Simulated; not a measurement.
# ZrOs (Pm-3m): further runs, part 2 of 2

## Step 3: Relaxation of cell and atoms, PBEsol+D3(BJ)

The input, input.yaml:

```yaml
crystal:
  lattice:
    - [3.263, 0.0, 0.0]
    - [0.0, 3.263, 0.0]
    - [0.0, 0.0, 3.263]
  atoms:
    - { symbol: Os, position: [0.0, 0.0, 0.0] }
    - { symbol: Zr, position: [0.5, 0.5, 0.5] }
hamiltonian:
  xc: pbesol
  pseudopotentials: { kind: paw }
  dispersion: d3bj
kpoints:
  mp_grid: { grid: [8, 8, 8] }
scf:
  occupations: { method: fermi_dirac, width: 0.05 }
output:
  forces: true
  stress: true
  eigenvalues: true
relax:
  f_tol: 0.01
  max_steps: 40
  cell: { stress_tol: 0.05 }
```

Potentials or basis: built-in PAW.

Launch:

```console
$ dft run input.yaml --threads 2 --pin off --max-ram 5632MiB --backend cpu --events-out ev --progress --plain --runs-dir out
```

Output:

```text
Warning: RAYON_NUM_THREADS=2 ignored (pool sized by the plan → 2); use --threads N
Engine: dft, aarch64-unknown-linux-gnu
Pseudopotentials: kind: paw
Pseudopotential: Os, paw, valence charge 16, recommended cutoff 420 eV (normal), Os.paw
Pseudopotential: Zr, paw, valence charge 12, recommended cutoff 420 eV (normal), Zr.paw
Functional definition: PBEsol
  exchange = pbesol_x
  correlation = pbesol_c
Crystal: 2 atoms, lattice volume = 34.742 Å³
Basis set: ecut = 420 eV, 691 PW (Γ), exchange–correlation on 48×48×48 points (8 copies of the dense FFT grid, shifted against one another)
Bands: 18, of which v1, the nominal top of the filled ones, is band 14 counted from 1 (13 counted from 0)
Symmetry: 48 space group operations
Space group: Pm-3m (ITA 221), of the structure as read, at distance tolerance 3.3e-5 Å
k-points: 35 of 512
Non-local potential: Os, projectors of the file, l = 0: 3, l = 1: 2, l = 2: 2, l = 3: 1
Non-local potential: Zr, projectors of the file, l = 0: 3, l = 1: 2, l = 2: 2, l = 3: 2
PAW form: soft (Blöchl's): semilocal exchange-correlation on the pseudo side does not see the compensation charge
PAW frozen core: Os, regenerated for the run's functional, and the local potential with it (the file was generated under x = pbe(κ = 0.804, μ = 0.2195149727645171), c = pbe(β = 0.06672455060314922))
PAW frozen core: Zr, regenerated for the run's functional, and the local potential with it (the file was generated under x = pbe(κ = 0.804, μ = 0.2195149727645171), c = pbe(β = 0.06672455060314922))
PAW one-centre angular grid: Os, 590 points (default); XC on 64 Gauss nodes
PAW one-centre angular grid: Zr, 590 points (default); XC on 64 Gauss nodes
Initial density: superposition of atomic densities (neutral atoms: chi_scale 0, normalization atom), corrected by the library's trained network
Initial wavefunctions: pseudopotential atomic-orbital guess
Functional: x = pbesol(κ = 0.804, μ = 0.12345679012345678), c = pbesol(β = 0.046)
SCF iter   1: F=—  HF=-15382.022661 eV  |F-HF|=—  |Δ(HF+E_count)|=         —  Δρ=2.67e-3  dr2=1.63e-3  ethr=1.77e-3  ⟨swp⟩=4.0  Hψ=2555  notcnv=0
preconditioner: auto → none  [metal: Δε(μ)=0.100 eV  Ē_g=5.224 eV  σ=0.050 eV  W_gap=0.39  n_scr=6 (ndim 8)  ℏωp=21.8 eV  f_vac=0.000  D(μ)=0.72/eV (n_scr^D=6)  sad-step TF]
SCF iter   2: F=—  HF=-15382.023288 eV  |F-HF|=—  |Δ(HF+E_count)|=   6.27e-4  Δρ=1.63e-3  dr2=7.74e-4  ethr=5.84e-6  ⟨swp⟩=2.1  Hψ=1110  notcnv=0
SCF iter   3: F=—  HF=-15382.023265 eV  |F-HF|=—  |Δ(HF+E_count)|=   2.35e-5  Δρ=1.77e-4  dr2=4.97e-6  ethr=2.76e-6  ⟨swp⟩=2.0  Hψ=694  notcnv=0
SCF iter   4: F=—  HF=-15382.023257 eV  |F-HF|=—  |Δ(HF+E_count)|=   8.19e-6  Δρ=4.33e-5  dr2=2.43e-7  ethr=1.78e-8  ⟨swp⟩=2.0  Hψ=1084  notcnv=0
iter 5 did not close the SCF: its close was put off for the readings that it lacked (scf_convergence_deferred on its scf_iter line)
SCF iter   5: F=-15382.023256 eV  HF=-15382.023256 eV  |F-HF|=1.20e-8  |Δ(HF+E_count)|=   3.39e-8  Δρ=1.49e-5  dr2=3.17e-8  ethr=8.69e-10  ⟨swp⟩=2.3  Hψ=913  notcnv=0
SCF iter   6: F=-15382.023256 eV  HF=-15382.023256 eV  |F-HF|=1.06e-9  |Δ(HF+E_count)|=   1.66e-9  Δρ=3.17e-6  dr2=1.97e-9  ethr=1.13e-10  ⟨swp⟩=2.1  Hψ=1908  notcnv=0
SCF 1 converged in 6 iterations: F = -15382.023256 eV  dr2 = 1.97e-9
relax step   1: F+E_penalty+E_count = -15382.02325647 eV  Δ(F+E_penalty+E_count) = +0.000e0 eV  max|allowed force component| = 1.906e-29 eV/Å  Δτ_max = 0.0000 Å  P = -9.470 GPa  Ω = 34.742 Å³  (6 SCF iters, dr2 threshold 1.00e-7 eV, accepted)
Crystal: 2 atoms, lattice volume = 30.008 Å³
Basis set: ecut = 420 eV, 587 PW (Γ), exchange–correlation on 48×48×48 points (8 copies of the dense FFT grid, shifted against one another)
Initial density: handed on by an earlier stage of this run
Initial wavefunctions: those handed on with the density
[... 50 lines left out ...]
SCF iter   7: F=-15382.070014 eV  HF=-15382.070014 eV  |F-HF|=0.00e0  |Δ(HF+E_count)|=  5.46e-12  Δρ=5.65e-10  dr2=1.24e-16  ethr=1.00e-12  ⟨swp⟩=1.0  Hψ=1400  notcnv=0
SCF 5 converged in 7 iterations: F = -15382.070014 eV  dr2 = 1.24e-16
relax step   5: F+E_penalty+E_count = -15382.07001405 eV  Δ(F+E_penalty+E_count) = -3.596e-6 eV  max|allowed force component| = 1.814e-29 eV/Å  Δτ_max = 0.0000 Å  P = -0.001 GPa  Ω = 33.227 Å³  energy of the carried Pulay correction = +4.607e-4 eV  (7 SCF iters, dr2 threshold 7.03e-9 eV, accepted)
Initial wavefunctions: pseudopotential atomic-orbital guess (no wavefunctions were taken with the density)
iter 1 solved again at ethr=2.38e-9 eV; its pass at ethr=3.10e-3 eV (dr2=6.67e-7 eV) is discarded
SCF iter   1: F=—  HF=-15382.069509 eV  |F-HF|=—  |Δ(HF+E_count)|=         —  Δρ=9.23e-5  dr2=3.99e-7  ethr=2.38e-9  ⟨swp⟩=3.5  Hψ=4583  notcnv=0
SCF iter   2: F=—  HF=-15382.069512 eV  |F-HF|=—  |Δ(HF+E_count)|=   3.22e-6  Δρ=4.41e-5  dr2=8.03e-8  ethr=1.42e-9  ⟨swp⟩=1.9  Hψ=663  notcnv=0
SCF iter   3: F=—  HF=-15382.069512 eV  |F-HF|=—  |Δ(HF+E_count)|=   2.49e-8  Δρ=3.34e-6  dr2=1.71e-9  ethr=2.87e-10  ⟨swp⟩=3.0  Hψ=1084  notcnv=0
SCF iter   4: F=—  HF=-15382.069512 eV  |F-HF|=—  |Δ(HF+E_count)|=  2.07e-10  Δρ=8.93e-7  dr2=1.08e-10  ethr=6.12e-12  ⟨swp⟩=2.8  Hψ=1095  notcnv=0
iter 5 did not close the SCF: its close was put off for the readings that it lacked (scf_convergence_deferred on its scf_iter line)
SCF iter   5: F=-15382.069512 eV  HF=-15382.069512 eV  |F-HF|=5.46e-12  |Δ(HF+E_count)|=  2.36e-11  Δρ=4.99e-8  dr2=6.72e-13  ethr=1.00e-12  ⟨swp⟩=1.0  Hψ=630  notcnv=0
SCF iter   6: F=-15382.069512 eV  HF=-15382.069512 eV  |F-HF|=3.64e-12  |Δ(HF+E_count)|=  3.64e-12  Δρ=8.75e-9  dr2=1.88e-14  ethr=1.00e-12  ⟨swp⟩=3.4  Hψ=2360  notcnv=0
SCF 6 converged in 6 iterations: F = -15382.069512 eV  dr2 = 1.88e-14
relax step   6: F+E_penalty+E_count = -15382.06951202 eV  Δ(F+E_penalty+E_count) = +5.020e-4 eV  max|allowed force component| = 1.709e-29 eV/Å  Δτ_max = 0.0000 Å  P = +0.006 GPa  Ω = 33.227 Å³  stress off target by 6.34e-3 GPa  SCF on the basis re-selected at this cell (its energy is not comparable with the rows above)  (6 SCF iters)
basis re-selected at this cell: Δ(F+E_penalty+E_count) = +5.020e-4 eV, ΔP = +0.007 GPa vs the last step (what re-selecting the basis moved, of the pressure what is left beyond the Pulay correction that the steps carried, after the strain that the cell walked since its last selection, with what the two solves' SCF thresholds leave and, on support functions, any second-order correction that the steps lacked; it is no measure of the basis error at this ecutwfc). This SCF's stress stands 6.34e-3 GPa from its target on what of the cell is left free (relax.cell.stress_tol is 5.00e-2 GPa) and its largest allowed force component is 1.71e-29 eV/Å (relax.f_tol is 1.00e-2 eV/Å): within both
SCF converged after 6 iterations
Free energy (F): -15382.069512 eV
Harris-Foulkes:  -15382.069512 eV  (|F-HF|=3.64e-12)
Internal energy: -15382.062838 eV  (E = F + TS)
E sigma→0 (E₀):  -15382.066175 eV
Entropy (-TS):   -0.006674 eV (-3.337 meV/atom)
Fermi energy:    20.857374 eV
--- Per-component energies (eV) ---
  E_band       = -158.361868
  E_kinetic    = 901.995235
  E_local      = -1480.183222  (includes V_loc(G=0)·N_el)
  E_nonlocal   = 82.240100
  E_hartree    = 554.357440
  E_xc         = -428.037426
  E_vxc        = -477.177271  (∫ρ·V_xc dr)
  E_paw        = -11780.159951  (= ΣΔE_a)
  E_vpaw       = -293.951537  (= ΣTr[D̂ρ^β])
  E_aug_tail   = -0.000050  (compensation charges beyond the density's cutoff)
  E_ewald      = -3231.338037
  E_disp       = -1.350581  (pairwise vdW)
  E_core_change = 0.413653  (= ΣΔE_core)
  E_smearing   = -0.006674  (= −TS)
  E_closure    = -0.000000  (closes the sum)
  Σ components = -15382.069512   (vs F -15382.069512, Δ=0.00e0)
--- Forces (eV/Å), atoms counted from 1 ---
  atom   1  Os    -0.00000000     0.00000000    -0.00000000
  atom   2  Zr    -0.00000000    -0.00000000     0.00000000
  max |Σ_I F_I| component: 2.47e-29 eV/Å
--- Stress (GPa, compression-positive) ---
        0.006341       0.000000       0.000000
        0.000000       0.006341      -0.000000
        0.000000      -0.000000       0.006341
  P = ⅓ Tr σ = 0.0063 GPa (0.063 kbar)
--- Band table (eV; the first three rows and the last of 35) ---
  k-point 0: bands = ["-65.2053", "-27.7249", "-24.6139", "-24.6139", "-24.6139", "-5.6080", "-5.6080", "-5.6080", "12.5820", "15.2180", "15.2180", "19.0743", "19.0743", "19.0743", "22.9954", "22.9954", "26.2822", "26.2822"]
  k-point 1: bands = ["-65.2049", "-27.7228", "-24.6209", "-24.6123", "-24.6123", "-5.7046", "-5.6062", "-5.6062", "12.9428", "15.3836", "15.5111", "19.0348", "19.0348", "19.1851", "22.5203", "23.1529", "25.0291", "25.0291"]
  k-point 2: bands = ["-65.2039", "-27.7179", "-24.6374", "-24.6085", "-24.6085", "-5.9309", "-5.6016", "-5.6016", "13.9304", "15.8594", "16.2423", "18.9742", "18.9742", "19.4839", "21.3860", "23.3300", "23.3737", "23.3737"]
  k-point 34: bands = ["-65.1966", "-27.5766", "-24.6910", "-24.6910", "-24.6910", "-6.0880", "-6.0880", "-6.0880", "17.7891", "17.7891", "17.7891", "18.5005", "18.5005", "18.5005", "21.4015", "21.4015", "24.9158", "26.3376"]
--- Relaxed structure (5 steps of the walk, 4 accepted, 1 SCFs on fresh bases) ---
  F+E_penalty+E_count = -15382.06951202 eV   max|allowed force component| = 1.709e-29 eV/Å   (the final SCF, on the basis selected at the relaxed cell)
  cell:  # Å, volume = 33.2271 Å³
    - [3.214876756398009, -6.91629529507812e-34, -4.814824860968089e-34]
    - [-1.7804821100454914e-34, 3.214876756398009, 6.419766481290786e-35]
    - [-4.814824860968089e-34, 6.419766481290786e-35, 3.214876756398009]
  atoms:
    - { symbol: Os, position: [-5.591809302552679e-49, -2.7959046512763394e-49, -4.389071582523936e-98] }
    - { symbol: Zr, position: [0.5000000000000001, 0.5000000000000001, 0.5000000000000001] }
```

Run time: 4.2 s. Hardware: 2 threads of Arm Neoverse V2, shared host; peak memory 0.32 GiB.

Results:

```yaml
Free_energy: -15382.0695 eV
Relaxed_volume: 16.61 Å³/atom
Relaxed_cell: a = 3.215 Å, b = 3.215 Å, c = 3.215 Å, α = 90.00°, β = 90.00°, γ = 90.00°
Space_group_after_relaxing_to_0.05_Å: Pm-3m (No. 221)
Energy_gained_by_relaxing: 23.1 meV/atom
Ionic_steps: 5
Pressure_after_relaxing: 0.0 GPa
Band_gap_on_the_k_mesh: none (metal or under the smearing width)
```

Step by step:
| step | energy change (eV) | largest force (eV/Å) | volume (Å³) |
| --- | --- | --- | --- |
| 1 | 0.0000 | 0.0000 | 34.74 |
| 2 | -0.0455 | 0.0000 | 33.46 |
| 3 | -0.0468 | 0.0000 | 33.23 |
| 4 | -0.0468 | 0.0000 | 33.23 |
| 5 | -0.0463 | 0.0000 | 33.23 |

Final structure:
```yaml
crystal:
  lattice:
    - [3.21488, 0.00000, 0.00000]
    - [0.00000, 3.21488, 0.00000]
    - [0.00000, 0.00000, 3.21488]
  atoms:
    - { symbol: Os, position: [0.00000, 0.00000, 0.00000] }
    - { symbol: Zr, position: [0.50000, 0.50000, 0.50000] }
```

Levels at points of the mesh, in eV from the Fermi level:
| k point | band 12 | band 13 | band 14 | band 15 | band 16 | band 17 |
| --- | --- | --- | --- | --- | --- | --- |
| (0.00, 0.00, 0.00) | -1.78 | -1.78 | -1.78 | 2.14 | 2.14 | 5.42 |
| (0.00, 0.00, -0.50) | -1.85 | -1.85 | -1.38 | -0.83 | 0.89 | 0.89 |
| (0.00, -0.50, -0.50) | -3.62 | 0.44 | 0.54 | 1.27 | 1.27 | 2.86 |
| (-0.50, -0.50, -0.50) | -2.36 | -2.36 | -2.36 | 0.54 | 0.54 | 4.06 |

Caveat: the plane-wave basis is chosen anew once the cell has moved, so the energies of steps on either side of that aren't comparable; pairwise dispersion overbinds metals, which lowers pressure and volume; the PAW data sets come from PBE, with cores solved anew for the run's functional, which leaves a small shift of forces and pressure. The run has no spin-orbit coupling, so splittings on Os are missing.

## Step 4: Relaxation of cell and atoms, PBEsol+D3(BJ)-ATM

Changes to input.yaml since step 3:

```diff
@@ -11,3 +11,3 @@
   pseudopotentials: { kind: paw }
-  dispersion: d3bj
+  dispersion: d3bjatm
 kpoints:
```

Potentials or basis: built-in PAW.

Launch:

```console
$ dft run input.yaml --threads 2 --pin off --max-ram 5632MiB --backend cpu --events-out ev --progress --plain --runs-dir out
```

Output:

```text
Warning: RAYON_NUM_THREADS=2 ignored (pool sized by the plan → 2); use --threads N
Engine: dft, aarch64-unknown-linux-gnu
Pseudopotentials: kind: paw
Pseudopotential: Os, paw, valence charge 16, recommended cutoff 420 eV (normal), Os.paw
Pseudopotential: Zr, paw, valence charge 12, recommended cutoff 420 eV (normal), Zr.paw
Functional definition: PBEsol
  exchange = pbesol_x
  correlation = pbesol_c
Crystal: 2 atoms, lattice volume = 34.742 Å³
Basis set: ecut = 420 eV, 691 PW (Γ), exchange–correlation on 48×48×48 points (8 copies of the dense FFT grid, shifted against one another)
Bands: 18, of which v1, the nominal top of the filled ones, is band 14 counted from 1 (13 counted from 0)
Symmetry: 48 space group operations
Space group: Pm-3m (ITA 221), of the structure as read, at distance tolerance 3.3e-5 Å
k-points: 35 of 512
Non-local potential: Os, projectors of the file, l = 0: 3, l = 1: 2, l = 2: 2, l = 3: 1
Non-local potential: Zr, projectors of the file, l = 0: 3, l = 1: 2, l = 2: 2, l = 3: 2
PAW form: soft (Blöchl's): semilocal exchange-correlation on the pseudo side does not see the compensation charge
PAW frozen core: Os, regenerated for the run's functional, and the local potential with it (the file was generated under x = pbe(κ = 0.804, μ = 0.2195149727645171), c = pbe(β = 0.06672455060314922))
PAW frozen core: Zr, regenerated for the run's functional, and the local potential with it (the file was generated under x = pbe(κ = 0.804, μ = 0.2195149727645171), c = pbe(β = 0.06672455060314922))
PAW one-centre angular grid: Os, 590 points (default); XC on 64 Gauss nodes
PAW one-centre angular grid: Zr, 590 points (default); XC on 64 Gauss nodes
[... 82 lines left out ...]
  E_vxc        = -476.954292  (∫ρ·V_xc dr)
  E_paw        = -11780.111199  (= ΣΔE_a)
  E_vpaw       = -293.890385  (= ΣTr[D̂ρ^β])
  E_aug_tail   = -0.000054  (compensation charges beyond the density's cutoff)
  E_ewald      = -3225.436771
  E_disp       = -1.216066  (pairwise vdW)
  E_core_change = 0.413653  (= ΣΔE_core)
  E_smearing   = -0.006710  (= −TS)
  E_closure    = -0.000000  (closes the sum)
  Σ components = -15381.941709   (vs F -15381.941709, Δ=0.00e0)
--- Forces (eV/Å), atoms counted from 1 ---
  atom   1  Os     0.00000000    -0.00000000     0.00000000
  atom   2  Zr     0.00000000    -0.00000000    -0.00000000
  max |Σ_I F_I| component: 1.17e-29 eV/Å
--- Stress (GPa, compression-positive) ---
       -0.034373      -0.000000       0.000000
       -0.000000      -0.034373       0.000000
        0.000000       0.000000      -0.034373
  P = ⅓ Tr σ = -0.0344 GPa (-0.344 kbar)
--- Band table (eV; the first three rows and the last of 35) ---
  k-point 0: bands = ["-65.3334", "-27.8690", "-24.7399", "-24.7399", "-24.7399", "-5.7532", "-5.7532", "-5.7532", "12.4732", "15.1292", "15.1292", "18.9552", "18.9552", "18.9552", "22.8531", "22.8531", "26.1148", "26.1148"]
  k-point 1: bands = ["-65.3330", "-27.8669", "-24.7469", "-24.7384", "-24.7384", "-5.8477", "-5.7513", "-5.7513", "12.8316", "15.2939", "15.4192", "18.9158", "18.9158", "19.0652", "22.3832", "23.0086", "24.8725", "24.8725"]
  k-point 2: bands = ["-65.3320", "-27.8618", "-24.7633", "-24.7346", "-24.7346", "-6.0695", "-5.7467", "-5.7467", "13.8130", "15.7670", "16.1416", "18.8548", "18.8548", "19.3619", "21.2595", "23.1797", "23.2294", "23.2294"]
  k-point 34: bands = ["-65.3249", "-27.7242", "-24.8153", "-24.8153", "-24.8153", "-6.2237", "-6.2237", "-6.2237", "17.6677", "17.6677", "17.6677", "18.3847", "18.3847", "18.3847", "21.2622", "21.2622", "24.7489", "26.1720"]
--- Relaxed structure (4 steps of the walk, 3 accepted, 1 SCFs on fresh bases) ---
  F+E_penalty+E_count = -15381.94170877 eV   max|allowed force component| = 5.719e-30 eV/Å   (the final SCF, on the basis selected at the relaxed cell)
  cell:  # Å, volume = 33.4099 Å³
    - [3.220758702025238, -2.5679065925163143e-34, -6.419766481290786e-35]
    - [-3.851859888774472e-34, 3.220758702025238, 0.0]
    - [-1.925929944387236e-34, 0.0, 3.220758702025238]
  atoms:
    - { symbol: Os, position: [-1.2301980465615893e-47, -1.0065256744594821e-47, 5.591809302552678e-49] }
    - { symbol: Zr, position: [0.5, 0.5, 0.5] }
```

Wall time 3.9 s (2 threads of Arm Neoverse V2, shared host); peak memory 0.32 GiB.

Results:

```
Free energy                            : -15381.9417 eV
Relaxed volume                         : 16.70 Å³/atom
Relaxed cell                           : a = 3.221 Å, b = 3.221 Å, c = 3.221 Å, α = 90.00°, β = 90.00°, γ = 90.00°
Space group after relaxing (to 0.05 Å) : Pm-3m (No. 221)
Energy gained by relaxing              : 18.0 meV/atom
Ionic steps                            : 4
Pressure after relaxing                : 0.0 GPa
Band gap on the k mesh                 : none (metal or under the smearing width)
```

Step by step:
```
step  energy change (eV)  largest force (eV/Å)  volume (Å³)
   1              0.0000                0.0000        34.74
   2             -0.0354                0.0000        33.62
   3             -0.0365                0.0000        33.41
   4             -0.0361                0.0000        33.41
```

Final structure:
```
CELL_PARAMETERS angstrom
3.22076 0.00000 0.00000
0.00000 3.22076 0.00000
0.00000 0.00000 3.22076
ATOMIC_POSITIONS crystal
Os 0.00000 0.00000 0.00000
Zr 0.50000 0.50000 0.50000
```

Caveat: the plane-wave basis is chosen anew once the cell has moved, so the energies of steps on either side of that aren't comparable; pairwise dispersion overbinds metals, which lowers pressure and volume; the PAW data sets come from PBE, with cores solved anew for the run's functional, which leaves a small shift of forces and pressure. Spin-orbit coupling is left out, which matters for the levels of Os.

## Step 5: Relaxation of cell and atoms, PBEsol+D4

Changes to input.yaml since step 4:

```diff
@@ -11,3 +11,3 @@
   pseudopotentials: { kind: paw }
-  dispersion: d3bjatm
+  dispersion: d4
 kpoints:
@@ -20,2 +20,6 @@
   eigenvalues: true
+  write_density: true
+  write_potential: true
+  elf: true
+  volumetric_format: npy
 relax:
```

Launch:

```console
$ dft run input.yaml --threads 2 --pin off --max-ram 5632MiB --backend cpu --events-out ev --progress --plain --runs-dir out
```

It took 4 s on 2 threads of Arm Neoverse V2, shared host; peak memory 0.33 GiB.

It converged, with:

| Quantity | Value |
| --- | --- |
| Free energy | -15381.2493 eV |
| Relaxed volume | 16.91 Å³/atom |
| Relaxed cell | a = 3.234 Å, b = 3.234 Å, c = 3.234 Å, α = 90.00°, β = 90.00°, γ = 90.00° |
| Space group after relaxing (to 0.05 Å) | Pm-3m (No. 221) |
| Energy gained by relaxing | 8.4 meV/atom |
| Ionic steps | 4 |
| Pressure after relaxing | 0.0 GPa |
| Band gap on the k mesh | none (metal or under the smearing width) |

The path:
```
step  energy change (eV)  largest force (eV/Å)  volume (Å³)
   1              0.0000                0.0000        34.74
   2             -0.0168                0.0000        33.92
   3             -0.0171                0.0000        33.82
   4             -0.0168                0.0000        33.82
```

Final structure:
```
CELL_PARAMETERS angstrom
3.23379 0.00000 0.00000
0.00000 3.23379 0.00000
0.00000 0.00000 3.23379
ATOMIC_POSITIONS crystal
Os 0.00000 0.00000 0.00000
Zr 0.50000 0.50000 0.50000
```

Levels at points of the mesh, in eV from the Fermi level:
| k point | band 12 | band 13 | band 14 | band 15 | band 16 | band 17 |
| --- | --- | --- | --- | --- | --- | --- |
| (0.00, 0.00, 0.00) | -1.74 | -1.74 | -1.74 | 2.11 | 2.11 | 5.31 |
| (0.00, 0.00, -0.50) | -1.82 | -1.82 | -1.31 | -0.81 | 0.89 | 0.89 |
| (0.00, -0.50, -0.50) | -3.53 | 0.42 | 0.52 | 1.21 | 1.21 | 2.81 |
| (-0.50, -0.50, -0.50) | -2.30 | -2.30 | -2.30 | 0.52 | 0.52 | 3.95 |

Caveat: the plane-wave basis is chosen anew once the cell has moved, so the energies of steps on either side of that aren't comparable; pairwise dispersion overbinds metals, which lowers pressure and volume; the PAW data sets come from PBE, with cores solved anew for the run's functional, which leaves a small shift of forces and pressure.

## Step 6: Overview

| level | gap on the mesh (eV) | pressure (GPa) | relaxed volume (Å³/atom) |
| --- | --- | --- | --- |
| PBEsol | none | 0.0 | 17.09 |
| PBEsol+D3(BJ) | none | 0.0 | 16.61 |
| PBEsol+D3(BJ)-ATM | none | 0.0 | 16.70 |
| PBEsol+D4 | none | 0.0 | 16.91 |

Alike in all rows: task relaxation of cell and atoms; potentials or basis built-in PAW; no spin polarisation; cell relaxed; k mesh 8 × 8 × 8; cutoff (eV) 420; smearing fermi-dirac 0.05 eV.

Caveats: the plane-wave basis is chosen anew once the cell has moved, so the energies of steps on either side of that aren't comparable; the PAW data sets come from PBE, with cores solved anew for the run's functional, which leaves a small shift of forces and pressure; pairwise dispersion overbinds metals, which lowers pressure and volume (some runs).

Absolute energies hang on the potentials; compare differences alone.
